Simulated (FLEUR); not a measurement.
Here is a FLEUR MaX-R8.1 (later development tree) calculation.

inp.xml

```xml
<?xml version="1.0" encoding="UTF-8" standalone="no"?>
<fleurInput fleurInputVersion="0.39">
   <comment>
      YbS                                                                                                 
   </comment>
   <calculationSetup>
      <cutoffs Kmax="4.76" Gmax="14.7" GmaxXC="14.7" numbands="0"/>
      <scfLoop itmax="60" minDistance="0.00001" maxIterBroyd="15" imix="Anderson" alpha="0.05" precondParam="0.0" spinf="2.0" sdNocoIR="T"/>
      <coreElectrons ctail="T" frcor="F" kcrel="0" coretail_lmax="0"/>
      <xcFunctional name="pbe" relativisticCorrections="F"/>
      <magnetism jspins="2"/>
      <soc l_soc="F" theta="0.0" phi="0.0" spav="F"/>
      <expertModes spex="0" secvar="F"/>
      <geometryOptimization l_f="T" forcealpha="1.0" forcemix="BFGS" epsdisp="0.0005" epsforce="0.0002"/>
      <ldaU l_linMix="F" mixParam="0.05" spinf="1.0"/>
   </calculationSetup>
   <cell>
      <bzIntegration valenceElectrons="30.0" mode="hist" fermiSmearingEnergy="0.00183747">
         <kPointListSelection listName="default-1"/>
         <!-- k-points included here -->
         <xi:include xmlns:xi="http://www.w3.org/2001/XInclude" href="kpts.xml"> </xi:include>
      </bzIntegration>
      <!-- symmetry operations included here -->
      <xi:include xmlns:xi="http://www.w3.org/2001/XInclude" href="sym.xml"> </xi:include>
      <bulkLattice scale="1.0">
         <bravaisMatrix>
            <row-1>    0.0000000000000000     5.3639876046770993     5.3639876046770993</row-1>
            <row-2>    5.3639876046770993     0.0000000000000000     5.3639876046770993</row-2>
            <row-3>    5.3639876046770993     5.3639876046770993     0.0000000000000000</row-3>
         </bravaisMatrix>
      </bulkLattice>
   </cell>
   <atomSpecies>
      <species name="Ytterbium 2.501" element="Yb" atomicNumber="70">
         <mtSphere radius="2.66" gridPoints="879" logIncrement="0.015"/>
         <atomicCutoffs lmax="10" lnonsphr="10"/>
         <electronConfig flipSpins="F">
            <coreConfig>(1s1/2) (2s1/2) (2p1/2) (2p3/2) (3s1/2) (3p1/2) (3p3/2) (4s1/2) (3d3/2) (3d5/2) (4p1/2) (4p3/2) (4d3/2) (4d5/2)</coreConfig>
            <valenceConfig>(5s1/2) (5p1/2) (5p3/2) (6s1/2) (4f5/2) (4f7/2)</valenceConfig>
         </electronConfig>
         <energyParameters s="6" p="5" d="5" f="4"/>
         <lo type="SCLO" l="0" n="5" eDeriv="0"/>
         <lo type="HELO" l="1" n="6" eDeriv="0"/>
         <lo type="HELO" l="1" n="6" eDeriv="1"/>
         <lo type="SCLO" l="2" n="5" eDeriv="2"/>
         <lo type="SCLO" l="3" n="4" eDeriv="2"/>
      </species>
      <species name="Sulfur (S)" element="S" atomicNumber="16">
         <mtSphere radius="2.06" gridPoints="705" logIncrement="0.016"/>
         <atomicCutoffs lmax="9" lnonsphr="9"/>
         <electronConfig flipSpins="F">
            <coreConfig>(1s1/2) (2s1/2) (2p1/2) (2p3/2)</coreConfig>
            <valenceConfig>(3s1/2) (3p1/2) (3p3/2)</valenceConfig>
            <stateOccupation state="(3p1/2)" spinUp="0.666667" spinDown="0.666667"/>
            <stateOccupation state="(3p3/2)" spinUp="1.333333" spinDown="1.333333"/>
         </electronConfig>
         <energyParameters s="3" p="3" d="3" f="4"/>
         <lo type="SCLO" l="0" n="3" eDeriv="2"/>
         <lo type="SCLO" l="1" n="3" eDeriv="2"/>
         <lo type="SCLO" l="2" n="3" eDeriv="2"/>
         <lo type="SCLO" l="3" n="4" eDeriv="2"/>
      </species>
   </atomSpecies>
   <atomGroups>
      <atomGroup species="Ytterbium 2.501">
         <relPos label="                   1">1.000/2.000 1.000/2.000 1.000/2.000</relPos>
         <force calculate="T" relaxXYZ="TTT"/>
      </atomGroup>
      <atomGroup species="Sulfur (S)">
         <relPos label="                   2">.0000000000 .0000000000 .0000000000</relPos>
         <force calculate="T" relaxXYZ="TTT"/>
      </atomGroup>
   </atomGroups>
   <output dos="F" band="F" slice="F">
      <checks vchk="F" cdinf="F"/>
      <bandDOS minEnergy="-.5*Htr" maxEnergy="0.5*Htr" sigma="0.015" storeEVData="T"/>
      <vacuumDOS vacdos="F" integ="F" star="F" nstars="0" locx1="0.0" locy1="0.0" locx2="0.0" locy2="0.0" nstm="0" tworkf="0.0"/>
      <unfoldingBand unfoldBand="F" supercellX="1" supercellY="1" supercellZ="1"/>
      <plotting iplot="0" polar="F">
         <plot TwoD="T" vec1="  1.0  0.0  0.0" vec2="  0.0  1.0  0.0" vec3="  0.0  0.0  1.0" zero="  0.0  0.0  0.0" file="plot"/>
      </plotting>
      <chargeDensitySlicing numkpt="0" minEigenval="0.0" maxEigenval="0.0" nnne="0" pallst="F"/>
      <specialOutput eonly="F"/>
      <moessbauerParams electricFieldGradient="T" isomerShift="T" coreHyperfine="T" valenceHyperfine="T"/>
      <magneticCircularDichroism mcd="F" energyLo="-10.0" energyUp="0.0"/>
   </output>
  <!-- We include the file relax.xml here to enable relaxations (see documentation) -->
  <xi:include xmlns:xi="http://www.w3.org/2001/XInclude" href="relax.xml"> <xi:fallback/> </xi:include>
</fleurInput>
```

File crystal.txt:

```
YbS
&input cartesian=F /
0.0000000000  2.8385000000  2.8385000000
2.8385000000  0.0000000000  2.8385000000
2.8385000000  2.8385000000  0.0000000000
1.8897261246
1.0 1.0 1.0

2
70 0.5000000000  0.5000000000  0.5000000000 : 2.501
16 0.0000000000  0.0000000000  0.0000000000

&kpt div1=8 div2=8 div3=8 gamma=T /
```

Potentials or basis: all-electron, FLAPW.

Run with:

```bash
$ inpgen -f crystal.txt -profile fastHighL
$ # inp.xml edited to the form shown
$ fleur_MPI -warn_only
```

Task: Predict the band gap on the k mesh.

Result: None (metal or under the smearing width).

Task: Estimate the net moment.

Result: 0.00 μB per cell.

Core levels (eV from the Fermi level):
| atom | levels |
| --- | --- |
| 1 Yb | 1s1/2 -61166.6, 2s1/2 -10354.8, 2p1/2 -9875.3, 2p3/2 -8828.2, 3s1/2 -2332.2, 3p1/2 -2120.9, 3p3/2 -1898.7, 4s1/2 -456.9, 3d3/2 -1539.5, 3d5/2 -1491.0, 4p1/2 -371.5, 4p3/2 -321.1, 4d3/2 -180.7, 4d5/2 -171.5 |
| 2 S | 1s1/2 -2400.1, 2s1/2 -206.3, 2p1/2 -151.9, 2p3/2 -150.6 |

Caveat: spin-orbit coupling is left out, which moves the levels of the heavy elements; without U or exact exchange the f levels are misplaced, which can shift volumes. With open d or f shells a metallic result of PBE can be an artefact of self-interaction; +U or a hybrid may open a gap.

Time and hardware: the PBE single point behind this (2 atoms in its input) needed 3.4 min of wall time on one thread of Arm Neoverse V2. The command was `inpgen -f crystal.txt -profile fastHighL; fleur_MPI -warn_only`. The host was shared with other jobs.
